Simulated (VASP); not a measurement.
Here is a VASP 6.6.1 calculation.

File INCAR:

```
ALGO = Normal ; EDIFF = 1E-6
ENCUT = 520 ; GGA = PS
ISIF = 2 ; ISMEAR = -1
LASPH = T ; LCHARG = F
LREAL = Auto ; LWAVE = F
NBANDS = 86 ; NELM = 60
PREC = Accurate ; SIGMA = 0.05
```

Contents of KPOINTS:

```
k-points
0
Gamma
  1 1 1
```

The input POSCAR:

```
HCl
1.0
    5.8832500000     -5.1035300000      0.0000000000
    5.8832500000      5.1035300000      0.0000000000
    0.0000000000      0.0000000000     10.8534600000
H Cl
16 16
Direct
    0.2047385631      0.1514421193     -0.0398306162
    0.2497206188      0.3372678655      0.1798689082
    0.5734269411      0.1542660857      0.5361055369
    0.1958921675      0.2022211202      0.8012467913
    0.5655746667      0.4955055185      0.0901924363
    0.1441549642      0.8809587059      0.1245317162
    0.5062236574      0.6964449356      0.5111088998
    0.1319302825      0.7733686594      0.7192821460
    0.8455961269      0.2598642903     -0.0074906988
    0.5620840121      0.4333691813      0.3877473174
    0.9179316725      0.1281058068      0.5651101124
    0.6495973531      0.3700261543      0.8081846711
    0.9006075127      0.7249055966     -0.1044091009
    0.7012515826      0.9727891262      0.2553932110
    0.8516906496      0.4575516909      0.5432645442
    0.6102554162      0.9414379506      0.8860123868
    0.3157737938      0.0495854889      0.0456812850
    0.2012567486      0.3969840197      0.2831263026
    0.4899545866      0.0480643655      0.4739318153
    0.1440913677      0.3642331128      0.7951749949
    0.4459997355      0.6203496462      0.0438754093
    0.0982927554      0.8479699396      0.2288118259
    0.3703181411      0.6819063947      0.4611801214
    0.0498797344      0.9286440407      0.7485539174
    0.7673110699      0.1429001229      0.0471001874
    0.5983432977      0.3392677167      0.2744746836
    0.9668245514      0.2162460303      0.4755073497
    0.5961450178      0.3928151657      0.6946264141
    0.8300118905      0.6186091948     -0.0353159269
    0.6346458623      0.8735001455      0.1750593820
    0.8272827386      0.6206414530      0.5438726452
    0.6465161045      0.8588593258      0.7757065489
```

Potentials or basis: VASP PAW PBE potentials, release 64 (H, Cl).

The run is started by

```console
$ cat potpaw_PBE.64/H/POTCAR potpaw_PBE.64/Cl/POTCAR > POTCAR
$ mpirun -np 1 vasp_gam > vasp.out
```

(1) Estimate the pressure.

(2) What does it give for the band gap on the k mesh?

(3) Predict the largest force.

Answers

(1) 1.8 GPa.

(2) 3.81 eV, direct.

(3) 3.244 eV/Å.

Caveat: the k mesh is coarse (spacing up to 0.81 Å⁻¹), so the values aren't converged; the PAW data sets were made with another functional, which shifts forces and pressure a little; an odd mesh through Γ misses points on the zone boundary, where band edges often lie.

Timing: the PBEsol single point behind this (32 atoms in its input) needed 2.1 min of wall time on one MPI rank of Intel Xeon Platinum 8259CL (Skylake/Cascade Lake). The host was shared with other jobs.
